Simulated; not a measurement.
A plane-wave DFT run (scalar-relativistic PAW potentials unless the input names others): input and command.

```yaml
crystal:
  lattice:
    - [3.8876750279, 0.0, 0.0]
    - [-1.943837514, 3.3668253358, 0.0]
    - [0.0, 0.0, 6.3807248125]
  atoms:
    - { symbol: Al, position: [0.3333333333, 0.6666666667, 4.36902e-05] }
    - { symbol: Al, position: [0.6666666667, 0.3333333333, 0.5000436902] }
    - { symbol: P, position: [0.3333333333, 0.6666666667, 0.3749563098] }
    - { symbol: P, position: [0.6666666667, 0.3333333333, 0.8749563098] }
basis:
  ecutwfc: 420
kpoints:
  mp_grid: { grid: [9, 9, 4] }
hamiltonian:
  xc: pbe
  dispersion: d3bj
  hubbard: { sites: [{ species: P, l: f, u_eff: 30.0 }] }
scf:
  occupations: { method: gaussian, width: 0.02 }
  max_iter: 75
output:
  forces: true
  eigenvalues: true
  stress: true
relax:
  adjacent_minimum: "off"
  f_tol: 0.005
  max_steps: 50
  cell: { stress_tol: 0.05 }
```

```bash
dft run input.yaml --threads 1 --pin off --max-ram 2560MiB --backend cpu --events-out ev --progress --plain --runs-dir out
```

Task: Will this input run?

Result: The program refuses it, because of a U on a shell that isn't there (hamiltonian.hubbard: not typed → {"sites": [{"species": "P", "l": "f", "u_eff": 30.0}]}). Without that key it is accepted.

Abridged log:
```
Error: inconsistent input (hamiltonian.hubbard.sites[].l, hamiltonian.hubbard.sites[].shell): the file of P doesn't list 4f, and it can't be added: PBE doesn't bind the shell 4f of the free atom, whose level lies at +1.11 eV. Type an atom or ion with it (hamiltonian.pseudopotentials.projection_atoms), take another file or name another shell
```